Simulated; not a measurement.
Crystal: Al2Cu (Khatyrkite).

```
Cu Al
1.0
    -3.03350    3.03350    2.43850
     3.03350   -3.03350    2.43850
     3.03350    3.03350   -2.43850
Cu Al
2 4
Direct
  0.25000 0.25000 0.00000
  0.75000 0.75000 0.00000
  0.34190 0.15810 0.50000
  0.84190 0.34190 0.18380
  0.65810 0.84190 0.50000
  0.15810 0.65810 0.81620
```

Base run:

* Program: an electronic-structure code
* Functional: PBEsol
* Potentials or basis: all-electron LAPW, scalar-relativistic
* Cutoff: 305 eV
* Density cutoff: 1219 eV
* Basis error allowed: 0.002 eV/atom
* k mesh: 7 × 7 × 7
* Occupations: fermi-dirac, width 0.05 eV
* Spin: no spin polarisation

Its results: pressure -3.5 GPa.

Q: After a change of settings the same cell gave: pressure -0.3 GPa. Which change was it?
A. functional from PBEsol to r2SCAN
B. functional from PBEsol to PBE
C. functional from PBEsol to LDA
D. basis error allowed from 0.002 eV/atom to 0.001 eV/atom

A: B.

PBE binds less tightly than PBEsol, so the same cell stands under more pressure.

Not every run made on this cell is shown here.

Timing: 5 timed runs behind this (inputs of 6 atoms) took 22 to 26 s of wall time each (median 24 s), on 4 threads of Arm Neoverse V1. For example: PBEsol single point, 22 s; r2SCAN band structure, 26 s. This isn't a like-for-like benchmark. The hosts were shared, and the program was a development build.
